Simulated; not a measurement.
Molecular dynamics on a 2×2×2 supercell (16 atoms) of LuN (Fm-3m), relaxed with r2SCAN. Forces come from r2SCAN in a plane-wave code: constant energy and volume (NVE), velocities drawn at 100 K, steps of 2 fs. Classical nuclei, no spin polarisation; a few dozen steps show the first response, not equilibrium.

```yaml
crystal:
  lattice:
    - [0.0, 4.7378149805, 4.7378149805]
    - [4.7378149805, 0.0, 4.7378149805]
    - [4.7378149805, 4.7378149805, 0.0]
  atoms:
    - { symbol: Lu, position: [0.0, 0.0, 0.0] }
    - { symbol: "N", position: [0.25, 0.25, 0.25] }
    - { symbol: Lu, position: [0.0, 0.0, 0.5] }
    - { symbol: "N", position: [0.25, 0.25, 0.75] }
    - { symbol: Lu, position: [0.0, 0.5, 0.0] }
    - { symbol: "N", position: [0.25, 0.75, 0.25] }
    - { symbol: Lu, position: [0.0, 0.5, 0.5] }
    - { symbol: "N", position: [0.25, 0.75, 0.75] }
    - { symbol: Lu, position: [0.5, 0.0, 0.0] }
    - { symbol: "N", position: [0.75, 0.25, 0.25] }
    - { symbol: Lu, position: [0.5, 0.0, 0.5] }
    - { symbol: "N", position: [0.75, 0.25, 0.75] }
    - { symbol: Lu, position: [0.5, 0.5, 0.0] }
    - { symbol: "N", position: [0.75, 0.75, 0.25] }
    - { symbol: Lu, position: [0.5, 0.5, 0.5] }
    - { symbol: "N", position: [0.75, 0.75, 0.75] }
kpoints:
  mp_grid: { grid: [2, 2, 2] }
hamiltonian:
  xc: r2scan
scf:
  occupations: { method: fermi_dirac, width: 0.02 }
md:
  ensemble: nve
  temperature: 100
  timestep: 2.0
  n_steps: 30
  initial_velocities: maxwell_boltzmann
  seed: 4298
```

Run as `dft run input.yaml --threads 4 --pin off --max-ram 3686MiB --backend cpu --events-out ev --progress --plain --runs-dir out`. Wall time 6.5 min on 4 threads of Arm Neoverse N1, with other jobs on the host; peak host memory 1.7 GiB.

```
step  t (fs)  T (K)  free energy F from step 0 (meV/atom)  kinetic energy (meV/atom)  largest force (eV/Å)
   0       0    100                                   0.0                       12.1                  0.00
   1       2     99                                   0.1                       12.0                  0.16
   2       4     97                                   0.3                       11.8                  0.29
   3       6     94                                   0.7                       11.4                  0.39
   4       8     90                                   1.2                       10.9                  0.46
   5      10     85                                   1.8                       10.4                  0.51
   6      12     81                                   2.3                        9.8                  0.55
   7      14     78                                   2.7                        9.4                  0.61
   8      16     75                                   3.0                        9.1                  0.67
   9      18     74                                   3.2                        8.9                  0.70
  10      20     73                                   3.3                        8.9                  0.72
  11      22     73                                   3.3                        8.9                  0.71
  12      24     73                                   3.2                        8.9                  0.69
  13      26     73                                   3.2                        8.9                  0.65
  14      28     72                                   3.4                        8.8                  0.59
  15      30     70                                   3.6                        8.5                  0.53
  16      32     68                                   3.9                        8.2                  0.54
  17      34     64                                   4.4                        7.7                  0.60
  18      36     60                                   4.9                        7.3                  0.65
  19      38     56                                   5.4                        6.8                  0.70
  20      40     52                                   5.8                        6.4                  0.74
  21      42     50                                   6.1                        6.1                  0.75
  22      44     49                                   6.2                        5.9                  0.75
  23      46     49                                   6.2                        5.9                  0.72
  24      48     50                                   6.0                        6.1                  0.68
  25      50     52                                   5.8                        6.3                  0.61
  26      52     55                                   5.5                        6.7                  0.56
  27      54     58                                   5.1                        7.0                  0.56
  28      56     60                                   4.8                        7.3                  0.55
  29      58     62                                   4.6                        7.5                  0.54
  30      60     64                                   4.4                        7.7                  0.54
```

The temperature starts at 100 K, is lowest at step 22 (49 K, 44 fs) and ends at 64 K. The atoms start on their lattice sites with kinetic energy alone, so much of it first passes into potential energy. The conserved energy stays within 0.02 meV an atom. By the last step the atoms have moved 0.06 Å in the root mean square, the drift of the whole cell taken out, 0.10 Å at most.

Positions (Å) and forces (eV/Å) at step 30:
```
Lu  -0.019   0.001   0.000     0.013   0.115  -0.199
N    2.338   2.365   2.343     0.053   0.297   0.116
Lu   2.412   2.359  -0.022    -0.274   0.146   0.103
N    4.776   4.738   2.456    -0.171   0.159  -0.333
Lu   2.376   0.024   2.379    -0.003  -0.321   0.137
N    4.741   2.312   4.797    -0.200   0.288  -0.177
Lu   4.725   2.373   2.388     0.241  -0.162  -0.154
N    7.143   4.697   4.755     0.142   0.261  -0.036
Lu   0.063   2.361   2.344    -0.401   0.022   0.154
N    2.426   4.724   4.743    -0.070  -0.109  -0.066
Lu   2.336   4.722   2.335     0.143   0.032   0.338
N    4.727   7.126   4.796     0.077  -0.439  -0.118
Lu   2.342   2.400   4.812     0.198  -0.178  -0.386
N    4.779   4.737   7.145    -0.062   0.114   0.239
Lu   4.708   4.714   4.697     0.201   0.300   0.355
N    7.058   7.178   7.091     0.114  -0.524   0.028
```
